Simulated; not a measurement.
Sr2CaTeO6: Quadrupolar parameters

The cell is a Materials Project structure (computed, not necessarily an observed phase), atoms as given.

```cif
data_Sr2CaTeO6
_symmetry_space_group_name_H-M 'P2_1/c'
_symmetry_Int_Tables_number 14
_cell_length_a 5.8481
_cell_length_b 5.9369
_cell_length_c 10.1429
_cell_angle_alpha 90.000
_cell_angle_beta 124.997
_cell_angle_gamma 90.000
loop_
_atom_site_label
_atom_site_type_symbol
_atom_site_symmetry_multiplicity
_atom_site_Wyckoff_symbol
_atom_site_fract_x
_atom_site_fract_y
_atom_site_fract_z
Sr Sr 4 e 0.7414 0.5388 0.2506
Ca Ca 2 c 0.0000 0.0000 0.5000
Te Te 2 b 0.5000 0.0000 0.0000
O9 O 4 e 0.8081 0.5265 0.7277
O13 O 4 e 0.6405 0.7668 0.4535
O17 O 4 e 0.7277 0.1915 0.9608
```

One atom of each set is listed.

All values are calculated (DFT, PBE, plane waves and PAW, scalar-relativistic, 420 eV cutoff, Γ-centred 4×4×3 k-points, Fermi–Dirac smearing 0.02 eV), not measured.

Conventions: |V_zz| ≥ |V_yy| ≥ |V_xx|, η = (V_xx − V_yy)/V_zz, C_Q = eQV_zz/h.

Sr-87: I = 9/2, Q = 305.0 mb; Ca-43: I = 7/2, Q = -40.80 mb; ¹⁷O: I = 5/2, Q = -25.58 mb. Nuclear quadrupole moments: year-2017 set (Pyykkö).

```csv
site,atoms,first shell,"V_xx, V_yy, V_zz (10²¹ V/m²)",η,C_Q (MHz)
Sr,4,8 O at 2.54–2.95 Å; also 1 O at 3.37 Å,"1.67, 2.70, -4.37",0.24,-32.3
Ca,2,6 O at 2.31–2.33 Å,"-0.052, -0.37, 0.43",0.76,-0.420
Te,2,6 O at 1.96 Å,"0.093, 0.46, -0.56",0.67,–
O9,4,"1 Te at 1.96 Å, 1 Ca at 2.31 Å; also 2 Sr at 2.54–2.64 Å","-4.96, -5.59, 10.55",0.06,-6.53
O13,4,"1 Te at 1.96 Å, 1 Ca at 2.33 Å; also 3 Sr at 2.56–2.95 Å","-4.48, -6.03, 10.51",0.15,-6.50
O17,4,"1 Te at 1.96 Å, 1 Ca at 2.31 Å; also 3 Sr at 2.57–2.93 Å","-4.50, -5.89, 10.38",0.13,-6.42
```

At O9, O13 and O17 V_zz points along the shorter of its two bonds, to Te (within 1°) in each case.

Te has no stable isotope with a ground-state quadrupole moment in the table, so no C_Q is given.

Without spin–orbit coupling the gradients at and beside Te can be off by some per cent, at some sites by more.

Run time: the run behind this (20 atoms in its input) took 34 s on one thread of Intel Xeon Platinum 8488C (Sapphire Rapids). Command: `dft run input.yaml --threads 1 --pin off --max-ram 2560MiB --backend cpu --events-out ev --progress --plain --runs-dir out`. The host was shared, so the time is rough. The program was a development build.
